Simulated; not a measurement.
Input and command of a calculation (plane waves; scalar-relativistic PAW potentials unless the input names others):

```yaml
crystal:
  lattice:
    - [0.0, 3.3619617485, 3.3619617485]
    - [3.3619617485, 0.0, 3.3619617485]
    - [3.3619617485, 3.3619617485, 0.0]
  atoms:
    - { symbol: Ti, position: [0.5, 0.5, 0.5], spin: -0.29 }
    - { symbol: Ti, position: [0.75, 0.75, 0.75], spin: -0.29 }
    - { symbol: Co, position: [0.125, 0.125, 0.125], spin: 0.76 }
    - { symbol: Co, position: [0.625, 0.125, 0.125], spin: 0.76 }
    - { symbol: Co, position: [0.125, 0.125, 0.625], spin: 0.76 }
    - { symbol: Co, position: [0.125, 0.625, 0.125], spin: 0.76 }
basis:
  ecutwfc: 420
kpoints:
  mp_grid: { grid: [10, 10, 10] }
hamiltonian:
  xc: pbe
  hubbard: { sites: [{ species: Ti, l: f, u_eff: 30.0 }] }
scf:
  occupations: { method: gaussian, width: 0.1 }
  max_iter: 60
output:
  forces: true
  eigenvalues: true
  stress: true
magnetization:
  spin_polarized: true
```

```bash
dft run input.yaml --threads 1 --pin off --max-ram 2560MiB --backend cpu --events-out ev --progress --plain --runs-dir out
```

Q: What is wrong with this input?

A: The program refuses it, because of a U on a shell that isn't there (hamiltonian.hubbard: not typed → {"sites": [{"species": "Ti", "l": "f", "u_eff": 30.0}]}). Without that key it is accepted.

Abridged log:
```
Error: inconsistent input (hamiltonian.hubbard.sites[].l, hamiltonian.hubbard.sites[].shell): the file of Ti doesn't list 4f, and it can't be added: PBE doesn't bind the shell 4f of the free atom, whose level lies at +1.05 eV. Type an atom or ion with it (hamiltonian.pseudopotentials.projection_atoms), take another file or name another shell
```